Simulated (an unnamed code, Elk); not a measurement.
## Density of states of Pb

Space group Im-3m (No. 229). a = 3.959 Å, b = 3.959 Å, c = 3.959 Å, α = 90.00°, β = 90.00°, γ = 90.00°
```csv
atom,site,symmetry,x,y,z
Pb,2a,m-3m,0.0000,0.0000,0.0000
```

The runs use the primitive cell with vectors (-1.980, 1.980, 1.980), (1.980, -1.980, 1.980), (1.980, 1.980, -1.980) Å, to which the k mesh refers.

The cell is the one relaxed in the Materials Project (mp-22692), not relaxed further here; entries there can be hypothetical.

No spin–orbit coupling, which matters for the heavy atoms here.

The calculation used DFT, PBE, all-electron APW+lo, Dirac cores, scalar-relativistic bands in Elk 11.2.3 with local patches.

Settings: a Γ-centred 10×10×10 k mesh, Fermi–Dirac smearing of 0.0816 eV, R·Kmax = 8 on the mean sphere radius, lmax = 10, no spin polarisation; the unnamed code's LAPW agrees with Elk's plain run of this crystal in finding no gap (where the two part, Elk's levels and gaps are left out).

States per eV and cell, averaged over 0.4 eV, from -11.7 to 6.6 eV, with energies (bin centres) from the Fermi level; empty bins are left out. The partial columns, the largest 5 alone, are parts inside the muffin-tin spheres by angular momentum, or the part between the spheres (interstitial), summed over atoms of an element.

```tsv
E (eV)	total	interstitial	Pb p	Pb s	Pb d	Pb f
-11.6	0.02	0.01	0.00	0.01	0.00	0.00
-11.2	0.10	0.04	0.00	0.06	0.00	0.00
-10.8	0.16	0.06	0.00	0.10	0.00	0.00
-10.4	0.21	0.07	0.01	0.13	0.00	0.00
-10.1	0.25	0.09	0.01	0.16	0.00	0.00
-9.7	0.30	0.10	0.01	0.19	0.00	0.00
-9.3	0.35	0.11	0.01	0.22	0.00	0.00
-8.9	0.40	0.12	0.02	0.26	0.00	0.00
-8.5	0.50	0.14	0.02	0.34	0.01	0.00
-8.1	0.72	0.18	0.02	0.50	0.01	0.00
-7.7	0.91	0.21	0.02	0.67	0.01	0.00
-7.4	0.68	0.14	0.01	0.51	0.01	0.00
-7.0	0.29	0.06	0.01	0.22	0.00	0.00
-6.6	0.16	0.03	0.00	0.12	0.00	0.00
-6.2	0.09	0.02	0.00	0.07	0.00	0.00
-5.8	0.05	0.01	0.00	0.04	0.00	0.00
-5.4	0.01	0.00	0.00	0.01	0.00	0.00
-3.9	0.02	0.01	0.01	0.00	0.00	0.00
-3.5	0.16	0.08	0.07	0.00	0.00	0.00
-3.1	0.37	0.20	0.15	0.01	0.00	0.00
-2.7	0.64	0.34	0.27	0.03	0.01	0.00
-2.3	0.84	0.43	0.35	0.04	0.01	0.00
-2.0	0.65	0.32	0.27	0.04	0.01	0.00
-1.6	0.50	0.24	0.21	0.04	0.01	0.00
-1.2	0.49	0.23	0.20	0.04	0.01	0.00
-0.8	0.49	0.23	0.21	0.04	0.01	0.00
-0.4	0.52	0.25	0.23	0.03	0.02	0.00
0.0	0.63	0.29	0.28	0.03	0.02	0.00
0.4	0.64	0.30	0.29	0.03	0.02	0.00
0.7	0.63	0.29	0.29	0.02	0.02	0.00
1.1	0.62	0.28	0.29	0.02	0.02	0.01
1.5	0.65	0.29	0.30	0.02	0.03	0.01
1.9	0.64	0.28	0.30	0.02	0.03	0.01
2.3	0.64	0.28	0.31	0.02	0.03	0.01
2.7	0.69	0.29	0.34	0.02	0.03	0.01
3.1	0.70	0.29	0.35	0.02	0.03	0.01
3.4	0.65	0.27	0.33	0.02	0.03	0.01
3.8	0.68	0.28	0.35	0.02	0.03	0.01
4.2	0.88	0.36	0.45	0.02	0.03	0.02
4.6	1.07	0.43	0.56	0.02	0.04	0.02
5.0	0.78	0.32	0.40	0.01	0.03	0.02
5.4	0.48	0.21	0.23	0.01	0.03	0.01
5.8	0.38	0.18	0.16	0.00	0.03	0.01
6.1	0.30	0.15	0.11	0.00	0.03	0.01
6.5	0.28	0.15	0.09	0.00	0.03	0.01
```

Q: Which of the resolved shells contributes most within 0.3 eV of the Fermi level?

A: Pb p, with 45 % of all states there; Pb s follows with 5 %.

Wall-clock times: unnamed code, 13 s on one thread of Arm Neoverse V2. Some hosts were shared, so the times are rough. The unnamed code was a development build.
